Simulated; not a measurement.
# Co2P2O7 (C2/m)

Level of theory: DFT PBE, scalar-relativistic, plane waves, PAW.

Cutoff 420 eV; k points 8×8×8 on the computed 11-atom cell (Γ-centred); Gaussian smearing, width 0.02 eV; collinear spin from starting moments 2.78 2.78 0 0 0 0 0 0 0 0 0 μB.

The structure is relaxed at this level of theory with its symmetry kept.

```
Co P O
1.0
     3.29556   -4.19366   -0.02900
     3.29556    4.19366   -0.02900
    -1.01746    0.00000    4.42721
Co P O
2 2 7
Cartesian
  2.7868 -1.5851 2.1846
  2.7868 1.5851 2.1846
  0.5119 0.0000 4.0002
  5.0618 0.0000 0.3690
  2.2795 0.0000 0.9219
  3.2941 0.0000 3.4473
  0.7553 -1.2798 3.1808
  4.8183 -1.2798 1.1884
  4.8183 1.2798 1.1884
  0.7553 1.2798 3.1808
  0.0000 0.0000 0.0000
```

```
Space group                                                       : C2/m (No. 12)
Volume per atom                                                   : 74.9 bohr³
Formation energy from the elements' standard states (uncorrected) : -1.615 eV/atom
Kohn–Sham band gap                                                : 0.43 eV
Löwdin character of the top 1 eV of the valence band              : Co 3d 82 %, O 2p 15 %
Löwdin character of the lowest 1 eV of the conduction band        : Co 3d 90 % (semilocal functionals without a Hubbard U place empty 3d levels too low)
Total moment                                                      : 6.00 μB per cell
Site moments (μB; atoms counted from 1 over the whole cell)       : Co (atom 1) 2.53, Co (atom 2) 2.53, O (atom 5) 0.08, O (atom 6) 0.08, O (atom 7) 0.07, O (atom 8) 0.07, O (atom 9) 0.07, O (atom 10) 0.07
```

The run saw a state lower than the one given here. Moments started parallel, and an antiferromagnetic order may lie lower.

Only this magnetic start was tried.

Cost: 1 run of about 13 core-minutes, on Arm Neoverse V2 (shared hosts).